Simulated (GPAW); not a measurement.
Crystal: NiO.

```
CELL_PARAMETERS angstrom
0.00000 2.08590 2.08590
2.08590 0.00000 2.08590
2.08590 2.08590 0.00000
ATOMIC_POSITIONS crystal
Ni 0.00000 0.00000 0.00000
O 0.50000 0.50000 0.50000
```

```yaml
Program: GPAW 26.7.0
Task: relaxation of cell and atoms
Functional: PBEsol
Dispersion: D4
Potentials_or_basis: PAW data sets generated in the run's folder for this functional
Cutoff: 800 eV
Basis: pw
k_mesh: 9 × 9 × 9
Occupations: fermi-dirac, width 0.05 eV
Spin: collinear spin, ferromagnetic start
Starting_moments: "[1.0, 0.0] μB"
```

At the start: pressure -7.0 GPa; volume 9.08 Å³/atom.

Problem. How do energy, volume and symmetry change on relaxing?

Solution. Over 4 steps the energy falls by 7.5 meV/atom and the volume is 8.77 Å³/atom (-3.4 %); space group Fm-3m (No. 225, to 0.05 Å); moment 1.06 μB per cell.

Step by step:
```csv
step,energy change (eV),largest force (eV/Å),pressure (GPa),volume (Å³)
1,0.0000,0.0000,-7.01,18.15
2,-0.0065,0.0000,-5.64,18.00
3,-0.0144,0.0000,1.67,17.41
4,-0.0151,0.0000,-0.12,17.54
```

Final structure:
```
Ni O
1.0
     0.00002    2.06208    2.06208
     2.06208    0.00002    2.06208
     2.06208    2.06208    0.00002
Ni O
1 1
Direct
  0.00000 0.00000 0.00000
  0.50000 0.50000 0.50000
```

Caveat: each step starts from the last one's moments, so a moment once lost doesn't come back; the stock nickel data set gives pressures a few GPa off other programs; the real-space grid changes only in steps as the cell moves; a cell with one magnetic atom can't hold antiferromagnetic order, which such compounds often take; pairwise dispersion overbinds metals, which lowers pressure and volume.

The PBEsol+D4 cell relaxation behind this (2 atoms in its input) took 3.8 min of wall time on one thread of Arm Neoverse V2. The host was shared with other jobs, which can slow a run.
